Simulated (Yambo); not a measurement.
# TiTeSe (P3m1) in Yambo: further runs, part 2 of 2

Yambo 5.3.0.

## Step 5: Optical spectrum, PBEsol

The input, optics3.in:

```
optics
chi
Chimod= "IP"
% BndsRnXd
 1 | 42 |
%
% LongDrXd
 1 | 1 | 0 |
%
% QpntsRXd
 1 | 1 |
%
% EnRngeXd
 0 | 20 | eV
%
% DmRngeXd
 0.1 | 0.1 | eV
%
ETStpsXd= 200
```

The input, scf.in:

```
&CONTROL
  calculation = 'scf'
  prefix = 'pwscf'
  outdir = './tmp'
  pseudo_dir = './pseudo'
/
&SYSTEM
  ibrav = 0
  nat = 3
  ntyp = 3
  ecutwfc = 86
  nbnd = 31
  occupations = 'smearing'
  smearing = 'fd'
  degauss = 0.00367493
  force_symmorphic = .true.
/
&ELECTRONS
  conv_thr = 6d-10
  electron_maxstep = 120
  mixing_beta = 0.5
/
ATOMIC_SPECIES
Te   127.6000 Te.upf
Se    78.9710 Se.upf
Ti    47.8670 Ti.upf
CELL_PARAMETERS angstrom
   3.6851279116    0.0000000000    0.0000000000
  -1.8425639558    3.1914143876    0.0000000000
   0.0000000000    0.0000000000    6.6347506049
ATOMIC_POSITIONS crystal
Te     0.6666666667    0.3333333333    0.2516679400
Se     0.3333333333    0.6666666667    0.7696176800
Ti     0.0000000000    0.0000000000    0.9787153900
K_POINTS automatic
12 12 4 0 0 0
```

The input, nscf.in:

```
&CONTROL
  calculation = 'nscf'
  prefix = 'pwscf'
  outdir = './tmp'
  pseudo_dir = './pseudo'
/
&SYSTEM
  ibrav = 0
  nat = 3
  ntyp = 3
  ecutwfc = 86
  nbnd = 42
  occupations = 'smearing'
  smearing = 'fd'
  degauss = 0.00367493
  force_symmorphic = .true.
/
&ELECTRONS
  conv_thr = 1d-08
  diago_full_acc = .true.
  diago_thr_init = 1d-06
/
ATOMIC_SPECIES
Te   127.6000 Te.upf
Se    78.9710 Se.upf
Ti    47.8670 Ti.upf
CELL_PARAMETERS angstrom
   3.6851279116    0.0000000000    0.0000000000
  -1.8425639558    3.1914143876    0.0000000000
   0.0000000000    0.0000000000    6.6347506049
ATOMIC_POSITIONS crystal
Te     0.6666666667    0.3333333333    0.2516679400
Se     0.3333333333    0.6666666667    0.7696176800
Ti     0.0000000000    0.0000000000    0.9787153900
K_POINTS automatic
9 9 4 0 0 0
```

Potentials or basis: PseudoDojo 0.4.1 SR PBEsol standard.

Run with:

```sh
OMP_NUM_THREADS=1 pw.x -in scf.in > scf.out
OMP_NUM_THREADS=1 pw.x -in nscf.in > nscf.out
cd tmp/pwscf.save; p2y; mv SAVE ../..; cd ../..
OMP_NUM_THREADS=1 yambo
OMP_NUM_THREADS=1 yambo -F optics3.in -J optics3 -C optics3_out
```

Yambo's report:

```text
[... sections 02.01 to 02.04 as in the set-up run ...]

[... 5 lines left out ...]
  [X] Bosonic    Temperature                        :  0.258606E-1   300.100    [eV K]
  [X] Finite Temperature mode                       : yes
  [X] El. density                                   :  0.56389E+24 [cm-3]
  [X] Fermi Level                                   :  9.187134 [eV]

  [X] === Gaps and Widths ===
  [X] Conduction Band Min                           :  9.187134 [eV]
  [X] Valence Band Max                              :  9.187134 [eV]
  [X] Filled Bands                                  :  20
  [X] Metallic Bands                                :  21  23
  [X] Empty Bands                                   :   24   42

  [X] === Metallic Characters ===
  [X] N of el / N of met el                         :  44.00000   3.78296
  [X] Average metallic occ.                         :  0.315246

  [WARNING] [X] Metallic system

 [03] Transferred momenta grid and indexing
 ==========================================

 IBZ Q-points                                      :   43
 BZ  Q-points                                      :   324

 K/Q-points units:
 rlu = crystal or reduced units; cc = cartesian coordinates; iku = interal k-units

 Q [ 1]         [rlu]:  0.000000  0.000000  0.000000
 Q [ 2]         [rlu]:  0.000000  0.000000  0.250000
 Q [ 3]         [rlu]:  0.000000  0.000000 -0.500000
 Q [ 4]         [rlu]:  0.24472E-18  0.11111       0.0000
 Q [ 5]         [rlu]:  0.24472E-18  0.11111      0.25000
 Q [ 6]         [rlu]:  0.24472E-18  0.11111     -0.50000
 Q [ 7]         [rlu]:  0.48944E-18  0.22222       0.0000
 Q [ 8]         [rlu]:  0.48944E-18  0.22222      0.25000
 Q [ 9]         [rlu]:  0.48944E-18  0.22222     -0.50000
 Q [10]         [rlu]:  0.73416E-18  0.33333       0.0000
 Q [11]         [rlu]:  0.73416E-18  0.33333      0.25000
 Q [12]         [rlu]:  0.73416E-18  0.33333     -0.50000
 Q [13]         [rlu]:  0.97888E-18  0.44444       0.0000
 Q [14]         [rlu]:  0.97888E-18  0.44444      0.25000
 Q [15]         [rlu]:  0.97888E-18  0.44444     -0.50000
[... 26 lines left out ...]
 Q [42]         [rlu]: -0.111111 -0.333333  0.250000
 Q [43]         [rlu]: -0.222222 -0.333333  0.250000

 [04] Dipoles
 ============

  [04.01] Setup: observables and procedures
  =========================================

  [WARNING] [x,Vnl] slows the Dipoles computation. To neglect it rename the ns.kb_pp file
  [WF-Oscillators/G space/Transverse up loader] Normalization (few states)  min/max  :  0.58987E-17   1.0000

  [WR./optics3//ndb.dipoles]------------------------------------------------------
   Brillouin Zone Q/K grids (IBZ/BZ)                :    43   324    43   324
   RL vectors                                       :   8595 [WF]
   Fragmentation                                    : yes
   Electronic Temperature                           :  300.1000 [K]
   Bosonic    Temperature                           :  300.1000 [K]
   DIP band range                                   :    1   42
   DIP band range limits                            :  23  21
   DIP e/h energy range                             : -1.000000 -1.000000 [eV]
   RL vectors in the sum                            :   8595
   [r,Vnl] included                                 : yes
   Bands ordered                                    : yes
   Direct v evaluation                              : no
   Approach used                                    : G-space v
   Dipoles computed                                 : R V P [G-space]
   Wavefunctions                                    : Perdew, Burke & Ernzerhof SOL(X)+Perdew, Burke & Ernzerhof SOL(C)

  [WARNING] [r,Vnl^pseudo] included in position and velocity dipoles.

  [WARNING] In case H contains other non local terms, these are neglected

 [05] Optics
 ===========

 [X-CG] R(p) Tot o/o(of R):   16522  147756     100

 [WARNING] The system is a metal but Drude term not included.
```

o-optics3.eps_q1_ip:

```text
# Absorption @ Q(1):  0.707106781     0.707106781      0.00000000    [q->0 direction]
#
# [ X ] Hartree size                              :  1
# [GEN] GF Energies                               : Perdew, Burke & Ernzerhof SOL(X)+Perdew, Burke & Ernzerhof SOL(C)
# [GEN] Green`s Function                          : Retarded
#
# [GEN] Gauge                                     : Length
# [GEN] [r,Vnl] included                          : yes
#
#    E[1] [eV]          Im(eps)            Re(eps)
#
        0.000000           0.67041E-16        50.69245
        0.100503           1.582764           51.39527
        0.201005           3.649493           53.64483
        0.301508           7.115696           57.77346
        0.402010           13.70898           64.33085
        0.502513           30.11962           72.57456
[... 192 lines left out ...]
        19.89950           0.156138           0.169067
        20.00000           0.135871           0.177272
#
```

It took 12 min on 1 thread of Arm Neoverse N1, shared host; peak memory 0.28 GiB.

What came out:

| Item | Value |
| --- | --- |
| Band gap on the k mesh, mean-field level | none (metal or under the smearing width) |

Dielectric function (along the field direction of the input):
| energy (eV) | real part | imaginary part |
| --- | --- | --- |
| 0.30 | 57.77 | 7.12 |
| 0.80 | 30.08 | 58.84 |
| 1.31 | -11.36 | 18.02 |
| 1.81 | 2.96 | 11.23 |
| 2.31 | 2.97 | 9.00 |
| 2.81 | 3.65 | 9.91 |
| 3.32 | 2.30 | 9.34 |
| 3.82 | 1.04 | 12.30 |
| 4.32 | -2.61 | 7.41 |
| 4.82 | -0.46 | 4.84 |
| 5.33 | -1.70 | 4.83 |
| 5.83 | -0.48 | 3.50 |
| 6.33 | 0.91 | 3.53 |
| 6.83 | 1.14 | 3.83 |
| 7.34 | -0.06 | 5.25 |
| 7.84 | 0.70 | 4.55 |
| 8.34 | -0.07 | 5.09 |
| 8.84 | -0.86 | 3.85 |
| 9.35 | -1.07 | 4.07 |
| 9.85 | -1.47 | 2.96 |
| 10.35 | -1.16 | 2.68 |
| 10.85 | -1.22 | 2.55 |
| 11.36 | -0.98 | 2.20 |
| 11.86 | -1.53 | 1.73 |
| 12.36 | -1.22 | 1.61 |
| 12.86 | -0.96 | 1.26 |
| 13.37 | -1.09 | 1.08 |
| 13.87 | -0.74 | 0.97 |
| 14.37 | -0.87 | 0.83 |
| 14.87 | -0.70 | 0.64 |
| 15.38 | -0.50 | 0.47 |
| 15.88 | -0.38 | 0.46 |
| 16.38 | -0.27 | 0.37 |
| 16.88 | -0.16 | 0.37 |
| 17.39 | -0.15 | 0.28 |
| 17.89 | -0.09 | 0.25 |
| 18.39 | -0.01 | 0.19 |
| 18.89 | 0.08 | 0.14 |
| 19.40 | 0.17 | 0.15 |
| 20.00 | 0.18 | 0.14 |

Caveat: the intraband (Drude) term of the metal is left out; the ground state has no gap, which makes the many-body step unreliable; spectra need much finer meshes, so this one isn't converged; independent-particle spectra lack excitons. The run has no spin-orbit coupling, so splittings on Te are missing.

## Step 6: Optical spectrum, PBEsol

The input, optics4.in:

```
optics
chi
Chimod= "HARTREE"
% BndsRnXd
 1 | 42 |
%
NGsBlkXd= 1 Ry
% LongDrXd
 1 | 0 | 0 |
%
% QpntsRXd
 1 | 1 |
%
% EnRngeXd
 0 | 10 | eV
%
% DmRngeXd
 0.3 | 0.3 | eV
%
ETStpsXd= 300
```

scf.in is that of step 5.

nscf.in is that of step 5.

Potentials or basis: PseudoDojo 0.4.1 SR PBEsol standard.

Run with:

```sh
OMP_NUM_THREADS=1 pw.x -in scf.in > scf.out
OMP_NUM_THREADS=1 pw.x -in nscf.in > nscf.out
cd tmp/pwscf.save; p2y; mv SAVE ../..; cd ../..
OMP_NUM_THREADS=1 yambo
OMP_NUM_THREADS=1 yambo -F optics4.in -J optics4 -C optics4_out
```

Yambo's report:

```text
[... sections 02.01 to 02.04 as in the set-up run ...]

[... 5 lines left out ...]
  [X] Bosonic    Temperature                        :  0.258606E-1   300.100    [eV K]
  [X] Finite Temperature mode                       : yes
  [X] El. density                                   :  0.56389E+24 [cm-3]
  [X] Fermi Level                                   :  9.187134 [eV]

  [X] === Gaps and Widths ===
  [X] Conduction Band Min                           :  9.187134 [eV]
  [X] Valence Band Max                              :  9.187134 [eV]
  [X] Filled Bands                                  :  20
  [X] Metallic Bands                                :  21  23
  [X] Empty Bands                                   :   24   42

  [X] === Metallic Characters ===
  [X] N of el / N of met el                         :  44.00000   3.78296
  [X] Average metallic occ.                         :  0.315246

  [WARNING] [X] Metallic system

 [03] Transferred momenta grid and indexing
 ==========================================

[... 48 lines left out ...]
 Q [43]         [rlu]: -0.222222 -0.333333  0.250000

 [04] Dipoles
 ============

  [04.01] Setup: observables and procedures
  =========================================

  [WARNING] [x,Vnl] slows the Dipoles computation. To neglect it rename the ns.kb_pp file
  [WF-Oscillators/G space/Transverse up loader] Normalization (few states)  min/max  :  0.58987E-17   1.0000

  [WR./optics4//ndb.dipoles]------------------------------------------------------
   Brillouin Zone Q/K grids (IBZ/BZ)                :    43   324    43   324
   RL vectors                                       :   8595 [WF]
   Fragmentation                                    : yes
   Electronic Temperature                           :  300.1000 [K]
   Bosonic    Temperature                           :  300.1000 [K]
   DIP band range                                   :    1   42
   DIP band range limits                            :  23  21
   DIP e/h energy range                             : -1.000000 -1.000000 [eV]
   RL vectors in the sum                            :   8595
   [r,Vnl] included                                 : yes
   Bands ordered                                    : yes
   Direct v evaluation                              : no
   Approach used                                    : G-space v
   Dipoles computed                                 : R V P [G-space]
   Wavefunctions                                    : Perdew, Burke & Ernzerhof SOL(X)+Perdew, Burke & Ernzerhof SOL(C)

  [WARNING] [r,Vnl^pseudo] included in position and velocity dipoles.

  [WARNING] In case H contains other non local terms, these are neglected

 [05] Optics
 ===========

 [X-CG] R(p) Tot o/o(of R):   16522  147756     100

 [WARNING] The system is a metal but Drude term not included.
```

It took 13 min on 1 thread of Arm Neoverse N1, shared host; peak memory 0.74 GiB.

What came out:

```yaml
Band_gap_on_the_k_mesh_mean-field_level: none (metal or under the smearing width)
```

Dielectric function (along the field direction of the input):
```tsv
energy (eV)	real part	imaginary part
0.27	46.65	10.25
0.50	44.32	25.48
0.74	28.72	37.86
1.00	7.53	35.85
1.24	-0.69	23.75
1.51	0.63	14.95
1.74	2.59	12.63
2.01	2.98	11.70
2.24	2.98	10.58
2.51	3.24	10.04
2.74	3.19	9.73
3.01	2.93	9.52
3.24	2.72	9.40
3.51	2.48	9.49
3.75	1.66	9.94
3.98	0.26	9.64
4.25	-1.00	8.36
4.48	-1.20	7.05
4.75	-0.87	5.91
4.98	-0.49	5.65
5.25	-0.68	5.31
5.48	-0.60	4.70
5.75	-0.34	4.18
5.99	0.02	3.88
6.25	0.52	3.77
6.49	0.76	3.97
6.76	0.83	4.08
6.99	0.93	4.36
7.22	0.60	4.68
7.49	0.16	4.47
7.73	0.19	4.28
7.99	0.09	4.39
8.23	-0.13	4.44
8.49	-0.59	4.31
8.73	-0.73	3.96
9.00	-0.76	3.79
9.23	-0.90	3.71
9.50	-1.17	3.46
9.73	-1.23	3.13
10.00	-1.19	2.84
```

Caveat: the intraband (Drude) term of the metal is left out; the ground state has no gap, which makes the many-body step unreliable; spectra need much finer meshes, so this one isn't converged; these spectra lack excitons. Spin-orbit coupling is left out, which matters for the levels of Te.

## Step 7: The runs side by side

```csv
direction of the field or of q to 0,broadening,kernel,top of the energy range,energy points,gap on the mesh (eV)
z,0.1 eV,none (independent particles),20 eV,150,none
z,0.1 eV,Hartree (RPA with local fields),10 eV,300,none
z,0.3 eV,adiabatic LDA,20 eV,150,none
x + y,0.1 eV,none (independent particles),20 eV,200,none
x,0.3 eV,Hartree (RPA with local fields),10 eV,300,none
```

Alike in all rows: task optical spectrum; level PBEsol; potentials or basis PseudoDojo 0.4.1 SR PBEsol standard; no spin polarisation; cell as given; k mesh 9 × 9 × 4; cutoff (eV) 1170; smearing fermi-dirac 0.05 eV.

Every run on the cell as given and a fine mesh finds a metal.

Caveats: the intraband (Drude) term of the metal is left out; the ground state has no gap, which makes the many-body step unreliable; spectra need much finer meshes, so this one isn't converged; these spectra lack excitons (some runs); independent-particle spectra lack excitons (some runs); the LDA kernel is used on GGA states, which is inconsistent by a few percent (some runs).

Total energies depend on the potentials used, so only differences within one code and one set of settings carry meaning.
